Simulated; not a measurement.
Write the native input for the program that does the following.

```
Task                : single point
Functional          : PBE
Potentials or basis : built-in PAW
Cutoff              : 420 eV (not typed: the program's choice for these potentials)
k mesh              : 7 × 7 × 4
Occupations         : fermi-dirac, width 0.05 eV
Spin                : collinear spin, ferromagnetic start
Starting moments    : [1.0, 0.0, 0.0] μB
```

YbI2:

```
Yb I
1.0
     4.49570    0.00000    0.00000
    -2.24785    3.89339    0.00000
     0.00000    0.00000    7.69703
Yb I
1 2
Cartesian
  0.0000 0.0000 0.0000
  2.2478 1.2978 1.7771
  0.0000 2.5956 5.9199
```

The cell comes from a database or a generator and needn't be the stable form of this composition.

One way to write it, as run:

input.yaml

```yaml
crystal:
  lattice:
    - [4.4956981404, 0.0, 0.0]
    - [-2.2478490702, 3.8933887973, 0.0]
    - [0.0, 0.0, 7.697032]
  atoms:
    - { symbol: Yb, position: [0.0, 0.0, 0.0], spin: 1.0 }
    - { symbol: I, position: [0.6666666667, 0.3333333333, 0.230881] }
    - { symbol: I, position: [0.3333333333, 0.6666666667, 0.769119] }
hamiltonian:
  xc: pbe
  pseudopotentials: { kind: paw }
magnetization:
  spin_polarized: true
kpoints:
  mp_grid: { grid: [7, 7, 4] }
scf:
  occupations: { method: fermi_dirac, width: 0.05 }
output:
  forces: true
  stress: true
  eigenvalues: true
```

Potentials or basis: built-in PAW.

The run is started by

```bash
$ dft run input.yaml --threads 2 --pin off --max-ram 5632MiB --backend cpu --events-out ev --progress --plain --runs-dir out
```

Results of the run:

```
Pressure               : 0.2 GPa
Largest force          : 0.033 eV/Å
Band gap on the k mesh : 0.98 eV, indirect (least direct gap 1.01 eV)
Net moment             : 0.00 μB per cell
Absolute moment        : 0.00 μB per cell
```

Caveat: odd divisions of the mesh miss points on the zone boundary, where band edges often lie, so the gap on the mesh can be too wide; spin-orbit coupling is left out, which moves the levels of the heavy elements; this functional lacks dispersion, which binds the layers, so the pressure and a relaxed spacing across them are unreliable; without U or exact exchange the f levels are misplaced, which can shift volumes; the starting moments weren't kept.

Run time: 14 s on 2 threads of Arm Neoverse V1 (shared host), peak memory 0.54 GiB.
